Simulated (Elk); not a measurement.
An Elk run on InRh with settings drawn from a wide range, so not all are converged; totals and levels move with the basis, and no second program has checked them. The calculation used DFT, LDA (Perdew-Wang), all-electron APW+lo, Dirac cores, scalar-relativistic bands in Elk 11.2.3 with local patches. Elk's input is in atomic units.

Command: `OMP_NUM_THREADS=1 elk` The run took about 62 s on 1 thread of a shared machine.

```
tasks
  0
  110
  115
  195

xctype
  3

rgkmax
  9

gmaxvr
  16

lmaxapw
  12

lmaxo
  8

lmaxi
  4

nrmtscf
  2

nempty
  12

epspot
  1e-07

epsengy
  0.0001

maxscl
  100

swidth
  0.004

stype
  3

lradstp
  2

mixtype
  3

hmaxvr
  4

nxlo
  2

tforce
  .true.

sppath
  './'

avec
  6.19650621340 0.00000000000 0.00000000000
  0.00000000000 6.19650621340 0.00000000000
  0.00000000000 0.00000000000 6.19650621340

atoms
  2
  'In.in'
  1
  0.500000000000 0.500000000000 0.500000000000   0.000 0.000 0.000
  'Rh.in'
  1
  0.000000000000 0.000000000000 0.000000000000   0.000 0.000 0.000

ngridk
  7 7 7
```

Muffin-tin radii in the species files: Rh 2.17, In 2.17 bohr.

The cell comes from COD entry 1539275, which wasn't checked; take it as a given geometry. The listed cell was then made from it by scaling, straining or moving an atom.


What does the run give?

It converged; total energy -10658.8255 Ha, charge error 0.0014 e; sphere charges In1 46.34, Rh2 42.74 e; gap none; In1 core levels 1s 27699.8, 2s 4143.7, 2p1/2 3866.1, 2p3/2 3655.6, 3s 782.3, 3p1/2 670.1, 3p3/2 632.1, 3d3/2 432.9, 3d5/2 425.1, 4s 115.0 eV below the Fermi level; 16 SCF iterations.
